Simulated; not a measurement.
A plane-wave DFT run (scalar-relativistic PAW potentials unless the input names others): input and command.

```yaml
crystal:
  lattice:
    - [3.145890439, 0.0, 0.0]
    - [0.0, 3.145890439, 0.0]
    - [0.0, 0.0, 3.155020311]
  atoms:
    - { symbol: Ni, position: [0.5, 0.5, 0.5] }
    - { symbol: Hg, position: [0.0, 0.0, 0.0] }
kpoints:
  mp_grid: { grid: [12, 12, 12] }
hamiltonian:
  xc: pbe
scf:
  occupations: { method: gaussian, width: 0.1 }
output:
  forces: true
  eigenvalues: true
  stress: true
accuracy: low
```

```bash
dft run input.yaml --threads 2 --pin off --max-ram 5120MiB --backend cpu --events-out ev --progress --plain --runs-dir out
```

Abridged log:
```
Basis set: ecut = 420 eV, 619 PW (Γ), exchange–correlation on 48×48×48 points (8 copies of the dense FFT grid, shifted against one another)
Bands: 23, of which v1, the nominal top of the filled ones, is band 19 counted from 1 (18 counted from 0)
Symmetry: 16 space group operations
k-points: 196 of 1728
SCF iter   1: F=—  HF=-19652.759909 eV  |F-HF|=—  |Δ(HF+E_count)|=         —  Δρ=3.89e-3  dr2=4.00e-3  ethr=1.77e-3  ⟨swp⟩=4.9  Hψ=16673  notcnv=0
SCF iter   2: F=—  HF=-19652.760446 eV  |F-HF|=—  |Δ(HF+E_count)|=   5.37e-4  Δρ=2.29e-3  dr2=1.61e-3  ethr=1.05e-5  ⟨swp⟩=2.2  Hψ=9209  notcnv=0
SCF iter   3: F=—  HF=-19652.760336 eV  |F-HF|=—  |Δ(HF+E_count)|=   1.10e-4  Δρ=6.56e-4  dr2=8.29e-5  ethr=4.24e-6  ⟨swp⟩=1.1  Hψ=4497  notcnv=0
SCF iter   4: F=—  HF=-19652.760309 eV  |F-HF|=—  |Δ(HF+E_count)|=   2.73e-5  Δρ=8.88e-5  dr2=1.62e-6  ethr=2.18e-7  ⟨swp⟩=2.0  Hψ=5589  notcnv=0
SCF iter   5: F=—  HF=-19652.760309 eV  |F-HF|=—  |Δ(HF+E_count)|=   2.18e-7  Δρ=4.23e-5  dr2=4.04e-7  ethr=4.25e-9  ⟨swp⟩=2.0  Hψ=8215  notcnv=0
SCF iter   6: F=—  HF=-19652.760309 eV  |F-HF|=—  |Δ(HF+E_count)|=   1.36e-8  Δρ=2.01e-5  dr2=1.07e-7  ethr=1.06e-9  ⟨swp⟩=2.1  Hψ=6241  notcnv=0
SCF iter   7: F=-19652.760309 eV  HF=-19652.760309 eV  |F-HF|=6.13e-9  |Δ(HF+E_count)|=   1.24e-8  Δρ=5.23e-6  dr2=7.62e-9  ethr=2.63e-10  ⟨swp⟩=4.0  Hψ=13534  notcnv=0
SCF 1 converged in 7 iterations: F = -19652.760309 eV  dr2 = 7.62e-9
SCF converged after 7 iterations
Free energy (F): -19652.760309 eV
Harris-Foulkes:  -19652.760309 eV  (|F-HF|=6.13e-9)
Internal energy: -19652.753013 eV  (E = F + TS)
E sigma→0 (E₀):  -19652.756661 eV
Entropy (-TS):   -0.007296 eV (-3.648 meV/atom)
Fermi energy:    18.029169 eV
--- Forces (eV/Å), atoms counted from 1 ---
  atom   1  Ni     0.00000000     0.00000000     0.00000000
  atom   2  Hg     0.00000000     0.00000000     0.00000000
--- Stress (GPa, compression-positive) ---
        0.003234       0.000000       0.000000
        0.000000       0.003234       0.000000
        0.000000       0.000000      -0.019701
  P = ⅓ Tr σ = -0.0044 GPa (-0.044 kbar)
```

Apart from outputs, empty bands and the relaxation, which only the reference makes, the input differs from a reference run on usual settings in accuracy: not typed → "low"; basis.ecutwfc: 420 → not typed. The reference, at the same geometry, ended its own course with pressure 0.00 GPa, largest force 0.000 eV/Å, no gap on the mesh. This run converged in 7 SCF iterations with an energy at zero smearing within 0.01 meV/atom of the reference's, pressure 0.00 GPa, largest force 0.000 eV/Å, no gap on the mesh. Its accuracy level is looser than usual, yet energy, pressure and forces hardly moved.

It took 2.6 s on 2 threads of Arm Neoverse V2, with other jobs on the host, peak memory 0.39 GiB.